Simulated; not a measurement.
Input file:

```yaml
crystal:
  lattice:
    - [3.1853299057, 0.0, 0.0]
    - [0.0, 3.1853299057, 0.0]
    - [0.0, 0.0, 3.1853299057]
  atoms:
    - { symbol: Ti, position: [0.5, 0.5, 0.5] }
    - { symbol: Au, position: [0.0, 0.0, 0.0] }
basis:
  ecutwfc: 420
kpoints:
  mp_grid: { grid: [14, 14, 14] }
hamiltonian:
  xc: pbesol
scf:
  occupations: { method: gaussian, width: 0.1 }
output:
  forces: true
  stress: true
  eigenvalues: true
```

Command:
```bash
dft run input.yaml --threads 1 --pin off --max-ram 2560MiB --backend cpu --events-out ev --progress --plain --runs-dir out
```

The calculation used DFT PBEsol, scalar-relativistic, plane waves, PAW.

Part of what the program printed, abridged:

```
Pseudopotentials: kind: paw
Pseudopotential: Ti, paw, valence charge 12, recommended cutoff 420 eV (normal)
Pseudopotential: Au, paw, valence charge 19, recommended cutoff 420 eV (normal)
Functional definition: PBEsol
Crystal: 2 atoms, lattice volume = 32.319 Å³
Basis set: ecut = 420 eV, 619 PW (Γ), exchange–correlation on 48×48×48 points (8 copies of the dense FFT grid, shifted against one another)
Bands: 20, of which v1, the nominal top of the filled ones, is band 16 counted from 1 (15 counted from 0)
Symmetry: 48 space group operations
Space group: Pm-3m (ITA 221), of the structure as read, at distance tolerance 3.2e-5 Å
k-points: 120 of 2744
Initial density: superposition of atomic densities (neutral atoms: chi_scale 0, normalization atom), corrected by the library's trained network
Initial wavefunctions: pseudopotential atomic-orbital guess
Functional: x = pbesol(κ = 0.804, μ = 0.12345679), c = pbesol(β = 0.046)
SCF iter   1: F=—  HF=-15481.669170 eV  |F-HF|=—  |Δ(HF+E_count)|=         —  Δρ=7.29e-3  dr2=1.20e-2  ethr=1.77e-3  ⟨swp⟩=4.4  Hψ=8986  notcnv=0
SCF iter   2: F=—  HF=-15481.667266 eV  |F-HF|=—  |Δ(HF+E_count)|=   1.90e-3  Δρ=3.96e-3  dr2=3.59e-3  ethr=3.88e-5  ⟨swp⟩=1.8  Hψ=3541  notcnv=0
SCF iter   3: F=—  HF=-15481.666420 eV  |F-HF|=—  |Δ(HF+E_count)|=   8.46e-4  Δρ=2.80e-4  dr2=2.02e-5  ethr=1.16e-5  ⟨swp⟩=2.2  Hψ=3404  notcnv=0
SCF iter   4: F=—  HF=-15481.666415 eV  |F-HF|=—  |Δ(HF+E_count)|=   5.50e-6  Δρ=9.22e-5  dr2=2.65e-6  ethr=6.52e-8  ⟨swp⟩=2.0  Hψ=3718  notcnv=0
SCF iter   5: F=-15481.666414 eV  HF=-15481.666414 eV  |F-HF|=3.09e-9  |Δ(HF+E_count)|=   5.94e-7  Δρ=1.06e-5  dr2=1.90e-8  ethr=8.55e-9  ⟨swp⟩=2.4  Hψ=4082  notcnv=0
SCF iter   6: F=-15481.666414 eV  HF=-15481.666414 eV  |F-HF|=6.97e-10  |Δ(HF+E_count)|=   4.55e-9  Δρ=2.01e-6  dr2=8.22e-10  ethr=6.13e-11  ⟨swp⟩=1.8  Hψ=7682  notcnv=0
SCF 1 converged in 6 iterations: F = -15481.666414 eV  dr2 = 8.22e-10
SCF converged after 6 iterations
Free energy (F): -15481.666414 eV
Harris-Foulkes:  -15481.666414 eV  (|F-HF|=6.97e-10)
Internal energy: -15481.649545 eV  (E = F + TS)
E sigma→0 (E₀):  -15481.657980 eV
Entropy (-TS):   -0.016869 eV (-8.434 meV/atom)
Fermi energy:    18.626056 eV
--- Per-component energies (eV) ---
  E_band       = -363.886449
  E_kinetic    = 878.119471
  E_local      = -2538.195287  (includes V_loc(G=0)·N_el)
  E_nonlocal   = 83.100824
  E_hartree    = 1071.781193
  E_xc         = -325.482585
  E_vxc        = -399.047664  (∫ρ·V_xc dr)
  E_paw        = -10586.221005  (= ΣΔE_a)
  E_vpaw       = -531.427603  (= ΣTr[D̂ρ^β])
  E_aug_tail   = 0.001452  (compensation charges beyond the density's cutoff)
  E_ewald      = -4065.202472
  E_core_change = 0.448863  (= ΣΔE_core)
  E_smearing   = -0.016869  (= −TS)
--- Forces (eV/Å), atoms counted from 1 ---
  atom   1  Ti     0.00000000     0.00000000     0.00000000
  atom   2  Au     0.00000000     0.00000000     0.00000000
--- Stress (GPa, compression-positive) ---
        5.231019       0.000000       0.000000
        0.000000       5.231019       0.000000
        0.000000       0.000000       5.231019
  P = ⅓ Tr σ = 5.2310 GPa (52.310 kbar)
--- Band table (eV; the first three rows and the last of 120) ---
  k-point 0: bands = ["-87.8633", "-39.2142", "-39.2142", "-39.2142", "-38.4938", "-14.7777", "-14.7777", "-14.7777", "9.4895", "11.9466", "11.9466", "14.0591", "14.0591", "14.0591", "18.9369", "18.9369", "20.7682", "20.7682", "20.7682", "25.5912"]
  k-point 1: bands = ["-87.8633", "-39.2171", "-39.2140", "-39.2140", "-38.4917", "-14.7863", "-14.7773", "-14.7773", "9.5850", "11.9755", "12.0049", "14.0373", "14.0373", "14.0742", "18.8799", "18.9522", "20.6156", "20.6156", "20.7388", "25.1207"]
  k-point 2: bands = ["-87.8632", "-39.2254", "-39.2136", "-39.2136", "-38.4861", "-14.8103", "-14.7762", "-14.7762", "9.8628", "12.0589", "12.1768", "13.9769", "13.9769", "14.1171", "18.7184", "18.9728", "20.2480", "20.2480", "20.6560", "24.0419"]
  k-point 119: bands = ["-87.8610", "-39.2428", "-39.2428", "-39.2428", "-38.4517", "-14.9099", "-14.9099", "-14.9099", "12.6108", "12.6108", "12.6108", "15.2595", "15.2595", "16.5058", "16.5058", "16.5058", "21.0281", "21.0281", "21.2514", "26.5800"]
```

The run converged.

The run took 3.7 s on 1 thread of Arm Neoverse V1 (shared host), peak memory 0.35 GiB.

Spin–orbit coupling is left out, which can shift energies with elements as heavy as these.